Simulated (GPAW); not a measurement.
Runs of GPAW 26.7.0 on SiC (Moissanite). It takes space group P6_3mc (No. 186, hexagonal). The conventional cell has a = 3.076 Å, b = 3.076 Å, c = 5.048 Å, α = 90.00°, β = 90.00°, γ = 120.00°. Si (site symmetry 3m) has 4 C at 1.87 to 1.94 Å as nearest neighbours. C (site symmetry 3m) has 4 Si at 1.87 to 1.94 Å as nearest neighbours. 

```tsv
task	level	potentials or basis	cell	k mesh	cutoff (eV)	smearing	maxiter	band path	band points	kernel	eta	grid spacing	gap on the mesh (eV)	pressure (GPa)	largest force (eV/Å)
band structure	PBE	GPAW PAW data sets (gpaw-data 1.2.1), lcao:dzp	as given	7 × 7 × 4	-	fermi-dirac 0.05 eV	150	GMKGALHA,LM,KH	100	-	-	0.16 Å	-	-	0.84
band structure	PBE	PAW data sets generated in the run's folder for this functional, pw	as given	7 × 7 × 4	800	fermi-dirac 0.05 eV	150	GMKGALHA,LM,KH	60	-	-	-	-	5.0	(b)
optical spectrum	LDA	the program's PAW data sets (release 1.2.1) made for this functional, pw	as given	8 × 8 × 4	600	fermi-dirac 0.001 eV	150	-	-	LR0.2	0.05 eV	-	2.47	-	-
dielectric tensor	LDA	the program's PAW data sets (release 1.2.1) made for this functional, pw	as given	8 × 8 × 4	600	fermi-dirac 0.001 eV	150	-	-	-	-	-	2.47	-	-
relaxation of cell and atoms	SOGGA	PAW data sets generated in the run's folder for this functional, pw	relaxed to -2 GPa	7 × 7 × 4	800	fermi-dirac 0.05 eV	150	-	-	-	-	-	2.46	-1.5	0.03
eps q	LDA	the program's PAW data sets (release 1.2.1) made for this functional, pw	as given	8 × 8 × 4	600	fermi-dirac 0.001 eV	150	-	-	ALDA	-	-	2.47	-	-
single point	LDA	the program's PAW data sets (release 1.2.1) made for this functional, pw	as given	8 × 8 × 4	600	fermi-dirac 0.05 eV	80	-	-	-	-	-	2.47	-2.6	(a)
energy-loss spectrum	LDA	the program's PAW data sets (release 1.2.1) made for this functional, pw	as given	8 × 8 × 4	600	fermi-dirac 0.001 eV	150	-	-	RPA	0.3 eV	-	2.47	-	-
```

Alike in all rows: no spin polarisation.

Problem. Fill in the values left out.

Solution. (a) 0.75; (b) 0.77.

Caveats: an odd mesh through Γ misses points on the zone boundary, where band edges often lie (some runs); the long-wavelength limit can be off by a per cent or two (some runs); the real-space grid adds noise to forces (some runs); the basis of atomic orbitals isn't converged, which shifts pressures, moduli and gaps (some runs); independent-particle spectra lack excitons (some runs); the real-space grid changes only in steps as the cell moves (some runs); the cutoff is short for stress and forces, so pressures can be off by a GPa or more (some runs).

Run times: 8 timed runs behind this (inputs of 4 atoms) took 18 s to 22 min of wall time each (median 7.6 min), on one thread of Arm Neoverse V1. For example: LDA single point, 18 s; SOGGA cell relaxation, 1.9 min; PBE band structure (2 runs), 57 s to 3.3 min each. Each time covers all that its run computed. The hosts were shared with other jobs.
